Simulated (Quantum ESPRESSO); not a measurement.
# TiClO (Pmmn) in Quantum ESPRESSO: equation of state, part 2 of 2

Quantum ESPRESSO 7.5. The steps go on from the part before.

## 6. Single point, PBEsol, 17.49 Å³/atom

The input, pw.in:

```
&CONTROL
  calculation = 'scf'
  prefix = 'pwscf'
  outdir = './tmp'
  pseudo_dir = './pseudo'
  tprnfor = .true.
  tstress = .true.
  disk_io = 'nowf'
/
&SYSTEM
  ibrav = 0
  nat = 6
  ntyp = 3
  ecutwfc = 45
  ecutrho = 360
  nbnd = 34
  occupations = 'smearing'
  smearing = 'fd'
  degauss = 0.00367493
/
&ELECTRONS
  conv_thr = 1.2d-09
  electron_maxstep = 120
  mixing_beta = 0.5
/
ATOMIC_SPECIES
Ti    47.8670 ti_pbesol_v1.4.uspp.F.UPF
Cl    35.4500 cl_pbesol_v1.4.uspp.F.UPF
O     15.9990 o_pbesol_v1.2.uspp.F.UPF
CELL_PARAMETERS angstrom
   3.4023847583    0.0000000000    0.0000000000
   0.0000000000    3.8151000692    0.0000000000
   0.0000000000    0.0000000000    8.0831803578
ATOMIC_POSITIONS crystal
Ti     0.5000000000    0.0000000000    0.8780000000
Ti     0.0000000000    0.5000000000    0.1220000000
Cl     0.0000000000    0.0000000000    0.6800000000
Cl     0.5000000000    0.5000000000    0.3200000000
O      0.0000000000    0.0000000000    0.0650000000
O      0.5000000000    0.5000000000    0.9350000000
K_POINTS automatic
8 7 4 0 0 0
```

Potentials or basis: GBRV 1.5 PBEsol.

Started as:

```bash
OMP_NUM_THREADS=1 mpirun -n 2 pw.x -nk 2 -in pw.in > pw.out
```

pw.out:

```text
This program is part of the open-source Quantum ESPRESSO suite
     for quantum simulation of materials; please cite
         "P. Giannozzi et al., J. Phys.:Condens. Matter 21 395502 (2009);
         "P. Giannozzi et al., J. Phys.:Condens. Matter 29 465901 (2017);
         "P. Giannozzi et al., J. Chem. Phys. 152 154105 (2020);
     in publications or presentations arising from this work. More details at

     Message from routine setup:
     using ibrav=0 with symmetry is DISCOURAGED, use correct ibrav instead

     K-points division:     npool     =       2
     Subspace diagonalization in iterative solution of the eigenvalue problem:
     a serial algorithm will be used

     G-vector sticks info
     --------------------
     sticks:   dense  smooth     PW     G-vecs:    dense   smooth      PW
     Sum        1333     665    207                81729    28897    4821

     Using Slab Decomposition

     bravais-lattice index     =            0
     lattice parameter (alat)  =       6.4296  a.u.
     unit-cell volume          =     708.0570 (a.u.)^3
     number of atoms/cell      =            6
     number of atomic types    =            3
     number of electrons       =        50.00
     number of Kohn-Sham states=           34
     kinetic-energy cutoff     =      45.0000  Ry
     charge density cutoff     =     360.0000  Ry
[... 152 lines left out ...]

     Self-consistent Calculation

     iteration #  1     ecut=    45.00 Ry     beta= 0.50
     Davidson diagonalization with overlap
     ethr =  1.00E-02,  avg # of iterations =  2.0

     negative rho (up, down):  3.140E-02 0.000E+00
[... 85 lines left out ...]
     iteration # 11     ecut=    45.00 Ry     beta= 0.50
     Davidson diagonalization with overlap
     ethr =  1.79E-11,  avg # of iterations =  3.4

     negative rho (up, down):  3.057E-02 0.000E+00

     End of self-consistent calculation

          k = 0.0000 0.0000 0.0000 (  3615 PWs)   bands (ev):

   -50.3667 -50.3388 -26.9341 -26.8437 -26.7289 -26.6574 -26.6064 -26.5939
   -12.4194 -11.6406  -9.1749  -9.0873   1.1518   1.1595   1.1734   1.8167
     2.5423   2.6355   3.0256   3.3158   3.4644   3.5746   3.7507   4.1308
     7.3554   7.5309   7.7878   8.3553   9.1315   9.2847   9.9042   9.9361
     9.9948  10.1080
[... 467 lines left out ...]
   -50.3440 -50.3440 -26.9873 -26.9873 -26.7106 -26.7106 -26.6365 -26.6365
   -11.4011 -11.4011  -8.7580  -8.7580   0.1832   0.1832   1.4918   1.4918
     1.7365   1.7365   2.3805   2.3805   2.6909   2.6909   3.4568   3.4568
     8.1677   8.1677   8.6030   8.6030   8.9709   8.9709  10.0103  10.0103
    10.8921  10.8921

     the Fermi energy is     7.9100 ev

!    total energy              =    -369.86524950 Ry
     estimated scf accuracy    <          7.7E-10 Ry
     smearing contrib. (-TS)   =      -0.00393068 Ry
     internal energy E=F+TS    =    -369.86131883 Ry

     The total energy is F=E-TS. E is the sum of the following terms:
     one-electron contribution =    -304.78242801 Ry
     hartree contribution      =     169.17925078 Ry
     xc contribution           =     -68.87118996 Ry
     ewald contribution        =    -165.38695164 Ry

     convergence has been achieved in  11 iterations

     negative rho (up, down):  3.057E-02 0.000E+00

     Forces acting on atoms (cartesian axes, Ry/au):

     atom    1 type  1   force =     0.00000000    0.00000000    0.07032216
     atom    2 type  1   force =     0.00000000    0.00000000   -0.07032216
     atom    3 type  2   force =     0.00000000    0.00000000   -0.03067571
     atom    4 type  2   force =     0.00000000    0.00000000    0.03067571
     atom    5 type  3   force =     0.00000000    0.00000000   -0.01108224
     atom    6 type  3   force =     0.00000000    0.00000000    0.01108224

     Total force =     0.109627     Total SCF correction =     0.000058

     Computing stress (Cartesian axis) and pressure

     negative rho (up, down):  3.057E-02 0.000E+00
          total   stress  (Ry/bohr**3)                   (kbar)     P=      -37.92
  -0.00045056   0.00000000   0.00000000          -66.28        0.00        0.00
   0.00000000  -0.00035068   0.00000000            0.00      -51.59        0.00
   0.00000000   0.00000000   0.00002794            0.00        0.00        4.11

=------------------------------------------------------------------------------=
   JOB DONE.
=------------------------------------------------------------------------------=
```

Results:

```
Free energy            : -5032.2731 eV
Pressure               : -3.8 GPa
Largest force          : 1.808 eV/Å
Band gap on the k mesh : none (metal or under the smearing width)
```

Caveat: the cell's inner coordinates are idealised or old, which leaves forces on the atoms; this functional lacks dispersion, which binds the layers, so the pressure and a relaxed spacing across them are unreliable; semilocal functionals often make such compounds metallic where correlation or magnetic order opens a gap, which also shifts bond lengths.

## 7. Single point, PBEsol, 17.83 Å³/atom

pw.in: that of step 6 with these lines changed.

```diff
@@ -30,5 +30,5 @@
 CELL_PARAMETERS angstrom
-   3.4023847583    0.0000000000    0.0000000000
-   0.0000000000    3.8151000692    0.0000000000
-   0.0000000000    0.0000000000    8.0831803578
+   3.4244787849    0.0000000000    0.0000000000
+   0.0000000000    3.8398741405    0.0000000000
+   0.0000000000    0.0000000000    8.1356700127
 ATOMIC_POSITIONS crystal
```

Started as:

```bash
OMP_NUM_THREADS=1 mpirun -n 2 pw.x -nk 2 -in pw.in > pw.out
```

The run converged. Its results:

| Quantity | Value |
| --- | --- |
| Free energy | -5032.2133 eV |
| Pressure | -5.6 GPa |
| Largest force | 1.798 eV/Å |
| Band gap on the k mesh | none (metal or under the smearing width) |

Caveat: the cell's inner coordinates are idealised or old, which leaves forces on the atoms; this functional lacks dispersion, which binds the layers, so the pressure and a relaxed spacing across them are unreliable; semilocal functionals often make such compounds metallic where correlation or magnetic order opens a gap, which also shifts bond lengths.

## 8. Single point, PBEsol, 18.17 Å³/atom

pw.in: that of step 7 with these lines changed.

```diff
@@ -30,5 +30,5 @@
 CELL_PARAMETERS angstrom
-   3.4244787849    0.0000000000    0.0000000000
-   0.0000000000    3.8398741405    0.0000000000
-   0.0000000000    0.0000000000    8.1356700127
+   3.4462913398    0.0000000000    0.0000000000
+   0.0000000000    3.8643325970    0.0000000000
+   0.0000000000    0.0000000000    8.1874909641
 ATOMIC_POSITIONS crystal
```

Started as:

```bash
OMP_NUM_THREADS=1 mpirun -n 2 pw.x -nk 2 -in pw.in > pw.out
```

Results (log left out):

```
Free energy            : -5032.1314 eV
Pressure               : -7.2 GPa
Largest force          : 1.786 eV/Å
Band gap on the k mesh : none (metal or under the smearing width)
```

Caveat: the cell's inner coordinates are idealised or old, which leaves forces on the atoms; this functional lacks dispersion, which binds the layers, so the pressure and a relaxed spacing across them are unreliable; semilocal functionals often make such compounds metallic where correlation or magnetic order opens a gap, which also shifts bond lengths.

## 9. Equation of state, PBEsol

Potentials or basis: GBRV 1.5 PBEsol.

This step only gathers the single runs of the series.

Results:

```yaml
Equilibrium_volume: 16.88 Å³/atom
Bulk_modulus_at_fixed_shape_and_positions: 114 GPa
Pressure_derivative_of_the_bulk_modulus: 4.3
```

Energy against volume, from the lowest point:
```
volume (Å³/atom)  energy (meV/atom)
          16.116              13.11
          16.459               3.73
          16.801               0.00
          17.144               1.33
          17.487               7.22
          17.830              17.18
          18.173              30.83
```

Caveat: the cell was scaled at fixed shape and fractional positions, which overstates the stiffness of a crystal with free parameters, most of all of layers and chains; the cell's inner coordinates are idealised or old, which leaves forces on the atoms; this functional lacks dispersion, which binds the layers, so the pressure and a relaxed spacing across them are unreliable.
